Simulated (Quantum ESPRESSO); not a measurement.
AlP:

```
CELL_PARAMETERS angstrom
0.00000 2.72550 2.72550
2.72550 0.00000 2.72550
2.72550 2.72550 0.00000
ATOMIC_POSITIONS crystal
P 0.75000 0.75000 0.75000
Al 0.00000 0.00000 0.00000
```

Base run:

| Quantity | Value |
| --- | --- |
| Program | Quantum ESPRESSO 7.5 |
| Functional | LDA |
| Potentials or basis | PseudoDojo 0.4.1 SR LDA standard |
| Cutoff | 653 eV |
| Density cutoff | 2612 eV |
| k mesh | 8 × 8 × 8 |
| Occupations | fermi-dirac, width 0.05 eV |
| Spin | no spin polarisation |

Its results: band gap on the k mesh 1.44 eV, indirect (least direct gap 3.13 eV); pressure -1.2 GPa.

Problem. The run is repeated on the same cell with these changes: functional from LDA to PBE; potentials or basis from PseudoDojo 0.4.1 SR LDA standard to PseudoDojo 0.4.1 SR PBE standard; cutoff from 653 eV to 599 eV; density cutoff from 2612 eV to 2395 eV. What comes out?

Solution. Band gap on the k mesh 1.57 eV, indirect (least direct gap 3.33 eV); pressure 2.7 GPa.

Caveats: some levels on the path didn't converge (some runs).

Wall time of the runs with 2 atoms in the input: PBE band structure, 13 s; LDA band structure, 22 s. They ran on one thread of Arm Neoverse V1. Each time covers all that its run computed. The hosts were shared, so the times are rough.
